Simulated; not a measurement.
MgSe: the effect of functional

The system is MgSe.

```
Se Mg
1.0
     0.00000    2.72550    2.72550
     2.72550    0.00000    2.72550
     2.72550    2.72550    0.00000
Se Mg
1 1
Cartesian
  2.7255 2.7255 2.7255
  0.0000 0.0000 0.0000
```

Alike in all runs:

```yaml
Program: an electronic-structure code
Task: single point
Potentials_or_basis: all-electron PAW datasets made for the crystal
k_mesh: 6 × 6 × 6
Occupations: fermi-dirac, width 0.05 eV
Spin: no spin polarisation
```

| functional | cutoff | gap on the mesh (eV) | pressure (GPa) |
| --- | --- | --- | --- |
| PBE | 160 eV (chosen from the basis error) | ? | ? |
| HSE06 | 200 eV (chosen from the basis error) | 2.67 | 0.5 |
| PBE0 | 200 eV (chosen from the basis error) | 3.37 | 0.6 |

Problem. What does the run with functional PBE give?

Solution. gap on the mesh 1.82 eV; pressure 2.1 GPa.

A k mesh can miss the band edges.

The runs don't all hold the same shells in valence.

Timing: 3 timed runs behind this (inputs of 2 atoms) took 2.7 to 66 s of wall time each, on one thread of AMD EPYC 7R43 (Zen 3). The hosts were shared with other jobs. The program was a development build.
